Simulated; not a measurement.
YTl: from pressures at one cell to lattice constants

```yaml
crystal:
  lattice:
    - [3.77760, 0.00000, 0.00000]
    - [0.00000, 3.77760, 0.00000]
    - [0.00000, 0.00000, 3.77760]
  atoms:
    - { symbol: Y, position: [0.50000, 0.50000, 0.50000] }
    - { symbol: Tl, position: [0.00000, 0.00000, 0.00000] }
```

Structure from Materials Project entry mp-11575 (possibly hypothetical), not relaxed further.

No spin–orbit coupling, which matters for the heavy atoms here.

All-electron LAPW, scalar-relativistic.

The runs use a Γ-centred 11×11×11 k mesh, Fermi–Dirac smearing of 0.08 eV, basis error target 0.5 meV/atom, no spin polarisation.

With r²SCAN, a Birch–Murnaghan fit over five volumes gives V0 = 27.00 Å³/atom, B0 = 60.5 GPa and B0′ = 4.77. At the listed cell (26.95 Å³/atom) the functionals give these pressures:

```
functional  P (GPa)
    r²SCAN     0.11
       LDA    -4.10
    PBEsol    -1.98
       PBE     1.08
```

**Question.** Taking the stiffness at this cell, B = B0 + B0′P = 61.0 GPa, to hold for all functionals, estimate each one's zero-pressure volume for this shape.

**Answer.** Murnaghan's form from the cell, V0 = V (1 − B0′P/B)^(−1/B0′), gives LDA 25.43, PBEsol 26.15, PBE 27.46 Å³/atom, against 27.00 for r²SCAN; in length, LDA -2.0 %, PBEsol -1.1 %, PBE +0.6 % from r²SCAN. Each functional's own stiffness differs, by 20 to 30 % at times, and the shifts of volume are uncertain by as much.

**Question.** A second LDA run at V/V(cell) = 1.04 gives -5.85 GPa. Use both LDA points to improve its estimate.

**Answer.** The mean modulus over that step is −ΔP/Δln V = 45 GPa. A Murnaghan curve with the same B0′ through both points has B0 = 69 GPa and V0 = 25.12 Å³/atom, which replaces the first estimate of 25.43.

**Question.** A second PBEsol run at V/V(cell) = 0.96 gives 0.45 GPa. Use both PBEsol points to improve its estimate.

**Answer.** The mean modulus over that step is −ΔP/Δln V = 59 GPa. A Murnaghan curve with the same B0′ through both points has B0 = 63 GPa and V0 = 26.06 Å³/atom, which replaces the first estimate of 26.15.

**Question.** A second PBE run at V/V(cell) = 1.04 gives -1.06 GPa. Use both PBE points to improve its estimate.

**Answer.** The mean modulus over that step is −ΔP/Δln V = 54 GPa. A Murnaghan curve with the same B0′ through both points has B0 = 55 GPa and V0 = 27.47 Å³/atom, which confirms the first estimate of 27.46.

Timing: 11 timed runs behind this (inputs of 2 atoms) needed 24 to 71 s of wall time each (median 31 s), on one thread (processor not recorded). The program was a development build.
